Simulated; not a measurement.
## Li₈Nb₈NO₂₃: course of a relaxation

Method: DFT PBE, scalar-relativistic, plane waves, PAW. Run with 420 eV cutoff, 2×2×2 k-mesh, shifted by half a step, Gaussian smearing of 0.01 eV, collinear spin.

What was changed: N on a O site (Wyckoff letter f), charge +0, atoms relaxed at the host's cell.

In a supercell of 40 atoms the defect feels its periodic images.

Command:

```bash
dft run input.yaml --threads 4 --pin off --max-ram 10240MiB --backend cpu --events-out ev --progress --plain --runs-dir out
```

Input:

```yaml
crystal:
  lattice:
    - [-5.2454048441, -3.0284358988, 4.8170482717]
    - [5.2454048441, -3.0284358988, 4.8170482717]
    - [0.0, 6.0568717976, 4.8170482717]
  atoms:
    - { symbol: Li, position: [0.6428904833, 0.6428904833, 0.6428904833] }
    - { symbol: Li, position: [0.1428904833, 0.1428904833, 0.6428904833] }
    - { symbol: Li, position: [0.1428904833, 0.6428904833, 0.1428904833] }
    - { symbol: Li, position: [0.6428904833, 0.1428904833, 0.1428904833] }
    - { symbol: Li, position: [0.3571095167, 0.3571095167, 0.3571095167], spin: 0.25 }
    - { symbol: Li, position: [0.8571095167, 0.8571095167, 0.3571095167] }
    - { symbol: Li, position: [0.8571095167, 0.3571095167, 0.8571095167] }
    - { symbol: Li, position: [0.3571095167, 0.8571095167, 0.8571095167] }
    - { symbol: Nb, position: [0.8557844099, 0.8557844099, 0.8557844099] }
    - { symbol: Nb, position: [0.3557844099, 0.3557844099, 0.8557844099] }
    - { symbol: Nb, position: [0.3557844099, 0.8557844099, 0.3557844099] }
    - { symbol: Nb, position: [0.8557844099, 0.3557844099, 0.3557844099], spin: 0.25 }
    - { symbol: Nb, position: [0.1442155901, 0.1442155901, 0.1442155901] }
    - { symbol: Nb, position: [0.6442155901, 0.6442155901, 0.1442155901], spin: 0.25 }
    - { symbol: Nb, position: [0.6442155901, 0.1442155901, 0.6442155901] }
    - { symbol: Nb, position: [0.1442155901, 0.6442155901, 0.6442155901] }
    - { symbol: "N", position: [0.6120806652, 0.4153966101, 0.2407608264], spin: 0.25 }
    - { symbol: O, position: [0.1120806652, 0.9153966101, 0.2407608264] }
    - { symbol: O, position: [0.1120806652, 0.4153966101, 0.7407608264] }
    - { symbol: O, position: [0.6120806652, 0.9153966101, 0.7407608264] }
    - { symbol: O, position: [0.2407608264, 0.6120806652, 0.4153966101] }
    - { symbol: O, position: [0.7407608264, 0.1120806652, 0.4153966101] }
    - { symbol: O, position: [0.7407608264, 0.6120806652, 0.9153966101] }
    - { symbol: O, position: [0.2407608264, 0.1120806652, 0.9153966101] }
    - { symbol: O, position: [0.4153966101, 0.2407608264, 0.6120806652] }
    - { symbol: O, position: [0.9153966101, 0.7407608264, 0.6120806652] }
    - { symbol: O, position: [0.9153966101, 0.2407608264, 0.1120806652] }
    - { symbol: O, position: [0.4153966101, 0.7407608264, 0.1120806652] }
    - { symbol: O, position: [0.3879193348, 0.5846033899, 0.7592391736] }
    - { symbol: O, position: [0.8879193348, 0.0846033899, 0.7592391736] }
    - { symbol: O, position: [0.8879193348, 0.5846033899, 0.2592391736] }
    - { symbol: O, position: [0.3879193348, 0.0846033899, 0.2592391736] }
    - { symbol: O, position: [0.7592391736, 0.3879193348, 0.5846033899] }
    - { symbol: O, position: [0.2592391736, 0.8879193348, 0.5846033899] }
    - { symbol: O, position: [0.2592391736, 0.3879193348, 0.0846033899] }
    - { symbol: O, position: [0.7592391736, 0.8879193348, 0.0846033899] }
    - { symbol: O, position: [0.5846033899, 0.7592391736, 0.3879193348] }
    - { symbol: O, position: [0.0846033899, 0.2592391736, 0.3879193348] }
    - { symbol: O, position: [0.0846033899, 0.7592391736, 0.8879193348] }
    - { symbol: O, position: [0.5846033899, 0.2592391736, 0.8879193348] }
  host:
    lattice:
      - [2.6227024221, 1.5142179494, 4.8170482717]
      - [-2.6227024221, 1.5142179494, 4.8170482717]
      - [0.0, -3.0284358988, 4.8170482717]
    atoms:
      - { symbol: Li, position: [0.6428904833, 0.6428904833, 0.6428904833] }
      - { symbol: Li, position: [0.3571095167, 0.3571095167, 0.3571095167] }
      - { symbol: Nb, position: [0.8557844099, 0.8557844099, 0.8557844099] }
      - { symbol: Nb, position: [0.1442155901, 0.1442155901, 0.1442155901] }
      - { symbol: O, position: [0.0440767712, 0.4374448816, 0.7867164489] }
      - { symbol: O, position: [0.7867164489, 0.0440767712, 0.4374448816] }
      - { symbol: O, position: [0.4374448816, 0.7867164489, 0.0440767712] }
      - { symbol: O, position: [0.9559232288, 0.5625551184, 0.2132835511] }
      - { symbol: O, position: [0.2132835511, 0.9559232288, 0.5625551184] }
      - { symbol: O, position: [0.5625551184, 0.2132835511, 0.9559232288] }
basis:
  ecutwfc: 420
  xc_grid: 2
kpoints:
  mp_grid: { grid: [2, 2, 2], shift: [0.5, 0.5, 0.5] }
hamiltonian:
  xc: pbe
scf:
  occupations: { method: gaussian, width: 0.01 }
output:
  forces: true
  stress: false
  eigenvalues: true
  populations: true
  charged_corrections:
    defect_position: [0.61208067, 0.41539661, 0.24076083]
    epsilon: [[31.6846, 0.0, 0.0], [0.0, 31.6846, 0.0], [0.0, 0.0, 12.9625]]
magnetization:
  spin_polarized: true
relax:
  adjacent_minimum: "off"
  f_tol: 0.025
  max_steps: 45
```

F is the free energy.

Steps:

```
step F − F(1) (eV) largest force component (eV/Å)
   1         0.0000                           1.292
   2        -0.1167                           0.474
   3        -0.1419                           0.332
   4        -0.1522                           0.221
   5        -0.1626                           0.074
   6        -0.1647                           0.088
   7        -0.1661                           0.050
   8        -0.1667                           0.038
   9        -0.1676                           0.039
  10        -0.1678                           0.024
  11        -0.1678                           0.024
```

Relaxed structure:

```xyz
40
Lattice="-5.2454 -3.0284 4.8170 5.2454 -3.0284 4.8170 0.0000 6.0569 4.8170" Properties=species:S:1:pos:R:3 pbc="T T T"
Li    0.0232    0.0143    9.2859
Li    0.0009    2.9964    4.4719
Li    2.6195   -1.5445    4.4660
Li   -2.6831   -1.4192    4.4839
Li    0.0344    0.0244    5.0776
Li   -0.0564   -3.0211   10.0318
Li   -2.6413    1.5615    9.9725
Li    2.6573    1.5242    9.9926
Nb    0.0022   -0.0360   12.3829
Nb   -0.0226    3.0433    7.5442
Nb    2.6375   -1.5058    7.5307
Nb   -2.5755   -1.5585    7.5862
Nb    0.0257    0.0182    2.0799
Nb    0.0466   -3.0723    6.9250
Nb   -2.6342    1.4950    6.8824
Nb    2.6011    1.5274    6.9030
N    -1.0651   -1.6335    6.1044
O     4.2211   -1.6476    6.1037
O     1.5887    2.8916    6.0873
O     1.5798   -0.1343   10.9400
O     1.9545   -0.0592    6.0992
O    -3.3807   -0.0367    6.1245
O    -0.6833    1.4554   10.9343
O    -0.6706    4.4833    6.1163
O    -0.9294    1.7263    6.0932
O    -0.9173   -1.3009   10.9432
O    -3.5047   -2.8335    6.1034
O     1.7395   -2.8503    6.1064
O     1.0261    1.6599    8.3239
O    -4.2068    1.6356    8.3628
O    -1.5848   -2.9234    8.4100
O    -1.6000    0.1415    3.5096
O    -1.8946    0.0492    8.3091
O     3.2984    0.0647    8.3428
O     0.6885   -1.4459    3.5112
O     0.6810   -4.5069    8.3631
O     0.9039   -1.7020    8.3040
O     0.8918    1.2819    3.5079
O     3.5345    2.8166    8.3524
O    -1.7057    2.8205    8.3539
```

The run converged. Time: 2.3 min on 4 threads of Intel(R) Xeon(R) 6975P-C (Granite Rapids), with other jobs on the host, peak memory 2.1 GiB.